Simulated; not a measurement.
Crystal: Ba2CoWO6.

```
W Ba Co O
1.0
     0.00000    4.05399    4.05399
     4.05399    0.00000    4.05399
     4.05399    4.05399    0.00000
W Ba Co O
1 2 1 6
Direct
  0.50000 0.50000 0.50000
  0.75000 0.75000 0.75000
  0.25000 0.25000 0.25000
  0.00000 0.00000 0.00000
  0.73750 0.73750 0.26250
  0.26250 0.26250 0.73750
  0.73750 0.26250 0.73750
  0.26250 0.73750 0.73750
  0.26250 0.73750 0.26250
  0.73750 0.26250 0.26250
```

Alike in all runs: program unnamed; functional PBEsol; potentials or basis built-in PAW; cutoff 420 eV (not typed: the program's choice for these potentials); k mesh 5 × 5 × 5; occupations fermi-dirac, width 0.05 eV.

**Question.** Only the start or the spin constraint differs. Which run ends lowest in energy?
A. collinear spin, ferromagnetic start of up to 2.5 μB; fixed moment 2.5
B. collinear spin, ferromagnetic start of up to 1.5 μB; fixed moment 1.5
C. collinear spin, ferromagnetic start of up to 0.5 μB; fixed moment 0.5
D. collinear spin, ferromagnetic start of up to 3 μB; fixed moment 3
E. collinear spin, ferromagnetic start of up to 2 μB; fixed moment 2
F. collinear spin, ferromagnetic start of up to 1 μB; fixed moment 1

**Answer.** D.

```csv
start,free energy over the lowest (meV/atom),net moment (μB),site or absolute moments (μB),gap
"collinear spin, ferromagnetic start of up to 2 μB; fixed moment 2",28.6,2.00,W -0.01; Ba -0.00; Co +1.83; O +0.02,-
"collinear spin, ferromagnetic start of up to 3 μB; fixed moment 3",0.0,3.00,W -0.01; Ba -0.00; Co +2.52; O +0.07,-
"collinear spin, ferromagnetic start of up to 1 μB; fixed moment 1",52.7,1.00,W +0.01; Ba -0.00; Co +1.00; O -0.00,-
"collinear spin, ferromagnetic start of up to 1.5 μB; fixed moment 1.5",41.6,1.50,W -0.00; Ba -0.00; Co +1.43; O +0.01,-
"collinear spin, ferromagnetic start of up to 4 μB; fixed moment 4",105.3,4.00,W +0.20; Ba +0.00; Co +2.72; O +0.12,-
"collinear spin, ferromagnetic start of up to 2.5 μB; fixed moment 2.5",14.3,2.50,W -0.01; Ba -0.00; Co +2.20; O +0.04,-
"collinear spin, ferromagnetic start of up to 0.5 μB; fixed moment 0.5",72.3,0.50,W +0.00; Ba -0.00; Co +0.50; O -0.00,-
"collinear spin, program default start; fixed moment 0",79.8,0.00,-,-
```

All polarised runs hold their moment fixed, so the table maps the energy against it. A still lower state may exist.

Caveats: the total moment is fixed, so each spin has its own Fermi level; a cell with one magnetic atom can't hold antiferromagnetic order, which such compounds often take (some runs); forces of over 1 eV/Å show positions far from the minimum, so gaps and moduli don't describe the material at rest (some runs).

Cost: 8 timed runs behind this (PBEsol single point; inputs of 10 atoms) took 3.1 to 5.7 s of wall time each (median 4.7 s), on 4 threads of Arm Neoverse V2. Launch command: `dft run input.yaml --threads 4 --pin off --max-ram 11264MiB --backend cpu --events-out ev --progress --plain --runs-dir out`. The hosts were shared with other jobs. The program was a development build.
